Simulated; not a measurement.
## How fast does Li move in Si?

These are results of an electronic-structure code, DFT PBE, scalar-relativistic, plane waves, PAW, not measurements. Settings: 420 eV cutoff, 2×2×2 k-mesh, shifted by half a step, Gaussian smearing of 0.02 eV, no spin polarisation.

Host crystal, relaxed:

```
CELL_PARAMETERS angstrom
3.85128 0.00000 0.00000
-1.92564 3.33531 0.00000
0.00000 0.00000 6.36502
ATOMIC_POSITIONS crystal
Si 0.33333 0.66667 0.06293
Si 0.66667 0.33333 0.56293
Si 0.33333 0.66667 0.43707
Si 0.66667 0.33333 0.93707
```

In a supercell of 32 host sites with charge +1, interstitial Li hops to an equivalent place, moving 3.18 Å. Climbing-image nudged elastic band at fixed cell; the order of the saddle wasn't checked, and the small cell leaves errors of about a tenth of an eV.

```csv
image,path (Å),E − E(0) (eV)
0,0.00,0.000
1,0.54,0.155
2,1.07,0.542
3,1.61,0.776
4,2.14,0.542
5,2.68,0.155
6,3.21,0.000
```

Q: What are the barriers forward and back, and what attempt frequency does the shape suggest?

A: Forward 0.78 eV, back 0.78 eV, the ends being level. For a sinusoidal profile E_b sin²(πx/l), with the Li atom alone moving, ν = (1/l)√(E_b/2m) = 7.3×10¹² s⁻¹, within an order of magnitude of the customary 10¹³ s⁻¹; a true prefactor needs the vibrations at the minimum and at the saddle.

Q: With ν = 10¹³ s⁻¹, give the forward jump rate along this one path, the wait 1/k for that jump, the diffusivity D ≈ l²k and the distance √(Dt) covered in an hour at 300, 600 and 1000 K, taking the host as solid throughout.

A: k = ν exp(−E_b/k_BT):
| T (K) | k (1/s) | wait (s) | D (cm²/s) | √(Dt) in 1 h (nm) |
| --- | --- | --- | --- | --- |
| 300 | 0.91 | 1.1 | 9.2×10⁻¹⁶ | 18 |
| 600 | 3.0×10⁶ | 3.3×10⁻⁷ | 3.1×10⁻⁹ | 3.3×10⁴ |
| 1000 | 1.2×10⁹ | 8.2×10⁻¹⁰ | 1.2×10⁻⁶ | 6.7×10⁵ |

D = l²k holds for six equivalent jumps in three dimensions (z l²k/6) and is a scale otherwise. Long-range transport needs a connected net of such jumps, and traps slow it. D is that of an interstitial already there. An error of 0.1 eV in the barrier changes k by a factor of 48 at 300 K and 3.2 at 1000 K.

Cost: 1 run of about 8.2 core-minutes, on Arm Neoverse V2 (shared hosts).